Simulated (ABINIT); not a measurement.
# YAs (P1) in ABINIT: convergence with pawecutdg

Aim: find how far pawecutdg must go before the results for YAs settle, at PBE. This setting moves, with any that are tied to it; all else stays.

All numbers are computed with ABINIT 10.8.3 (patched build); they aren't measurements. Logs are shortened: lines on timing, memory, paths and dates and some standing lists are left out, and cuts for length are marked. The log counts tension as positive stress, the text compression.

## (1) The cell of the first run

The typed cell holds 2 atoms: a = 4.108 Å, b = 4.108 Å, c = 4.108 Å, α = 60.00°, β = 60.00°, γ = 60.00°.

The cell isn't the ideal one: atoms moved at random, drawn with an rms of 0.05 Å.

## (2) With pawecutdg 16.5

run.abi reads:

```
pp_dirpath "./"
pseudos "Y.GGA_PBE-JTH.xml, As.GGA_PBE-JTH.xml"

acell 4.1082903987 4.1082903987 4.1082903987 Angstrom
rprim
     0.0000000000     0.7071067812     0.7071067812
     0.7071067812     0.0000000000     0.7071067812
     0.7071067812     0.7071067812     0.0000000000
ntypat 2
znucl 39 33
natom 2
typat 1 2
xred
     0.5047260000     0.5011120000     0.5039600000
     0.0089580000     0.0022260000    -0.0017710000
chkprim 0
chksymtnons 0
tolsym 1.0e-6

ecut 435.382180 eV
pawecutdg 16.5
pawxcdev 0

kptopt 1
ngkpt 8 8 8
nshiftk 1
shiftk 0.0 0.0 0.0

ixc 11

nband 17
occopt 7
tsmear 0.00367493

nstep 100
tolvrs 1.0e-9

iomode 3
prtwf 0
prtden 0
prteig 0
prtebands 0
```

Potentials or basis: JTH PAW PBE v2.0.

Launch:

```bash
> abinit run.abi > log 2>&1
```

It took 3.1 min on 1 thread of Intel Xeon Platinum 8259CL at 2.50GHz (Skylake/Cascade Lake), shared host; peak memory 0.22 GiB.

Results (log left out):

```
Free energy                                           : -4155.1021 eV
Pressure                                              : 0.5 GPa
Largest force                                         : 0.106 eV/Å
Band gap on the k mesh                                : none (metal or under the smearing width)
Valence electrons inside the program's atomic spheres : Y 8.05; As 12.74
```

## (3) With pawecutdg 19.2

Edit run.abi of step 2 so:

```diff
@@ -20,3 +20,3 @@
 ecut 435.382180 eV
-pawecutdg 16.5
+pawecutdg 19.2
 pawxcdev 0
```

Potentials or basis: JTH PAW PBE v2.0.

Launch:

```bash
> abinit run.abi > log 2>&1
```

Run time: 3.1 min. Hardware: 1 thread of Intel Xeon Platinum 8259CL at 2.50GHz (Skylake/Cascade Lake), shared host; peak memory 0.22 GiB.

Results (log left out):

```yaml
Free_energy: -4155.1085 eV
Pressure: 0.5 GPa
Largest_force: 0.106 eV/Å
Band_gap_on_the_k_mesh: none (metal or under the smearing width)
Valence_electrons_inside_the_program's_atomic_spheres: Y 8.04; As 12.74
```

## (4) With pawecutdg 24

Edit run.abi of step 3 so:

```diff
@@ -20,3 +20,3 @@
 ecut 435.382180 eV
-pawecutdg 19.2
+pawecutdg 24.0
 pawxcdev 0
```

Launch:

```bash
> abinit run.abi > log 2>&1
```

Run time: 3 min. Hardware: 1 thread of Intel Xeon Platinum 8259CL at 2.50GHz (Skylake/Cascade Lake), shared host; peak memory 0.23 GiB.

The run converged. Its results:

- Free energy: -4155.1045 eV
- Pressure: 0.6 GPa
- Largest force: 0.105 eV/Å
- Band gap on the k mesh: none (metal or under the smearing width)
- Valence electrons inside the program's atomic spheres: Y 8.05; As 12.75

## (5) With pawecutdg 28.8

Edit run.abi of step 4 so:

```diff
@@ -20,3 +20,3 @@
 ecut 435.382180 eV
-pawecutdg 24.0
+pawecutdg 28.8
 pawxcdev 0
```

Launch:

```bash
> abinit run.abi > log 2>&1
```

Run time: 3 min. Hardware: 1 thread of Intel Xeon Platinum 8259CL at 2.50GHz (Skylake/Cascade Lake), shared host; peak memory 0.23 GiB.

The run converged. Its results:

| Property | Result |
| --- | --- |
| Free energy | -4155.1049 eV |
| Pressure | 0.5 GPa |
| Largest force | 0.105 eV/Å |
| Band gap on the k mesh | none (metal or under the smearing width) |
| Valence electrons inside the program's atomic spheres | Y 8.05; As 12.75 |

## (6) With pawecutdg 35.2

Edit run.abi of step 5 so:

```diff
@@ -20,3 +20,3 @@
 ecut 435.382180 eV
-pawecutdg 28.8
+pawecutdg 35.2
 pawxcdev 0
```

Potentials or basis: JTH PAW PBE v2.0.

Launch:

```bash
> abinit run.abi > log 2>&1
```

It took 2.9 min on 1 thread of Intel Xeon Platinum 8259CL at 2.50GHz (Skylake/Cascade Lake), shared host; peak memory 0.24 GiB.

It converged, with:

* Free energy: -4155.1038 eV
* Pressure: 0.5 GPa
* Largest force: 0.106 eV/Å
* Band gap on the k mesh: none (metal or under the smearing width)
* Valence electrons inside the program's atomic spheres: Y 8.05; As 12.74

## (7) With pawecutdg 43.2

Edit run.abi of step 6 so:

```diff
@@ -20,3 +20,3 @@
 ecut 435.382180 eV
-pawecutdg 35.2
+pawecutdg 43.2
 pawxcdev 0
```

Launch:

```bash
> abinit run.abi > log 2>&1
```

It took 3 min on 1 thread of Intel Xeon Platinum 8259CL at 2.50GHz (Skylake/Cascade Lake), shared host; peak memory 0.24 GiB.

The run converged. Its results:

* Free energy: -4155.1044 eV
* Pressure: 0.5 GPa
* Largest force: 0.106 eV/Å
* Band gap on the k mesh: none (metal or under the smearing width)
* Valence electrons inside the program's atomic spheres: Y 8.05; As 12.75

## (8) With pawecutdg 52.8

Edit run.abi of step 7 so:

```diff
@@ -20,3 +20,3 @@
 ecut 435.382180 eV
-pawecutdg 43.2
+pawecutdg 52.8
 pawxcdev 0
```

Potentials or basis: JTH PAW PBE v2.0.

Launch:

```bash
> abinit run.abi > log 2>&1
```

run.abo:

```text
.Version 10.8.3 of ABINIT
 Symmetries : space group P1 (#  1); Bravais aP (primitive triclinic)
================================================================================
 Values of the parameters that define the memory need of the present run
     intxc =       0    ionmov =       0      iscf =      17    lmnmax =      18
     lnmax =       6     mgfft =      30  mpssoang =       3    mqgrid =    3001
     natom =       2  nloc_mem =       2    nspden =       1   nspinor =       1
    nsppol =       1      nsym =       1    n1xccc =       1    ntypat =       2
    occopt =       7   xclevel =       2
       mpw =        1036          nfft =       27000          nkpt =         260
 PAW method is used; the additional fine FFT grid is defined by:
   mgfftf=        54    nfftf =    157464
================================================================================
================================================================================

--------------------------------------------------------------------------------
------------- Echo of variables that govern the present computation ------------
--------------------------------------------------------------------------------
 -outvars: echo values of preprocessed input variables --------
            acell      7.7635436992E+00  7.7635436992E+00  7.7635436992E+00 Bohr
              amu      8.89058500E+01  7.49215900E+01
          chkprim           0
      chksymtnons           0
             ecut      1.60000000E+01 Hartree
                       outvar_i_n : Printing only first  50 k-points.
              ixc          11
                       outvar_i_n : Printing only first  50 k-points.
         kptrlatt        8    0    0      0    8    0      0    0    8
          kptrlen      6.21083496E+01
            natom           2
            nband          17
            ngfft          30      30      30
          ngfftdg          54      54      54
             nkpt         260
            nstep         100
             nsym           1
           ntypat           2
[... 190 lines left out ...]
psp_core            :  3.02673338931502E+00
local_psp           : -1.21385266981486E+02
PAW spherical_terms :  8.23943696934464E+00
internal            : -1.52697191271273E+02
'-kT*entropy'       : -6.08179156721291E-05
total_energy        : -1.52697252089189E+02
total_energy_eV     : -4.15510390529884E+03
...

--- !EnergyTermsDC
iteration_state     : {dtset: 1, }
comment             : '"Double-counting" decomposition of free energy'
band_energy         : -1.48116972879585E+01
Ewald energy        : -8.86184244189079E+01
psp_core            :  3.02673338931502E+00
xc_dc               : -4.12439664532063E+01
PAW spherical_terms : -1.10498332951124E+01
internal            : -1.52697188065870E+02
'-kT*entropy'       : -6.08179156721291E-05
total_energy_dc     : -1.52697248883786E+02
total_energy_dc_eV  : -4.15510381807539E+03
...

--- !EnergyTermsWithPAWCore
iteration_state     : {dtset: 1, }
comment             : 'Components of total free energy, including PAW core contributions'
Total energy        : -5.64645411537284E+03
Total energy DC     : -5.64645411216743E+03
Total energy (eV)   : -1.53647843853619E+05
Total energy DC (eV): -1.53647843766396E+05
...

 Cartesian components of stress tensor (hartree/bohr^3)
  sigma(1 1)= -1.68604276E-05  sigma(3 2)=  1.76526786E-08
  sigma(2 2)= -1.63138351E-05  sigma(3 1)= -2.38044523E-07
  sigma(3 3)= -1.70460088E-05  sigma(2 1)=  6.67047434E-08

-Cartesian components of stress tensor (GPa)         [Pressure=  4.9251E-01 GPa]
- sigma(1 1)= -4.96050907E-01  sigma(3 2)=  5.19359735E-04
- sigma(2 2)= -4.79969601E-01  sigma(3 1)= -7.00351165E-03
- sigma(3 3)= -5.01510892E-01  sigma(2 1)=  1.96252131E-03

== END DATASET(S) ==============================================================
================================================================================

 -outvars: echo values of variables after computation  --------
            acell      7.7635436992E+00  7.7635436992E+00  7.7635436992E+00 Bohr
           etotal     -1.5269724888E+02
            fcart     -1.3227982581E-03 -4.3480478607E-04  1.5363118871E-03
                       1.3227982581E-03  4.3480478607E-04 -1.5363118871E-03
            rprim      0.0000000000E+00  7.0710678120E-01  7.0710678120E-01
                       7.0710678120E-01  0.0000000000E+00  7.0710678120E-01
                       7.0710678120E-01  7.0710678120E-01  0.0000000000E+00
           strten     -1.6860427633E-05 -1.6313835138E-05 -1.7046008752E-05
                       1.7652678602E-08 -2.3804452260E-07  6.6704743403E-08
           xangst      2.9197341601E+00  2.9302328301E+00  2.9219593901E+00
                       1.3217750000E-03  2.0878235000E-02  3.2489520001E-02
             xred      5.0472600000E-01  5.0111200000E-01  5.0396000000E-01
                       8.9580000000E-03  2.2260000000E-03 -1.7710000000E-03
 Calculation completed.
```

Wall time 3.3 min (1 thread of Intel Xeon Platinum 8259CL at 2.50GHz (Skylake/Cascade Lake), shared host); peak memory 0.26 GiB.

Results:

```yaml
Free_energy: -4155.1038 eV
Pressure: 0.5 GPa
Largest_force: 0.107 eV/Å
Band_gap_on_the_k_mesh: none (metal or under the smearing width)
Valence_electrons_inside_the_program's_atomic_spheres: Y 8.05; As 12.74
```

## (9) Summary

```csv
pawecutdg,"energy less the tightest run, at zero smearing (meV/atom)",pressure (GPa),SCF cycles,CPU time (s),peak memory (GiB)
16.5,0.87,0.51,10,180,0.22
19.2,-2.36,0.46,10,180,0.22
24,-0.34,0.59,10,180,0.23
28.8,-0.54,0.47,10,180,0.23
35.2,-0.01,0.53,10,180,0.24
43.2,-0.31,0.51,10,180,0.24
52.8,0.00,0.49,11,200,0.26
```

Against the tightest run, the energy stays within 1 meV/atom from 24 on; the pressure stays within 0.1 GPa from 16.5 on. The tightest run that finished is the yardstick and may itself not be fully converged.
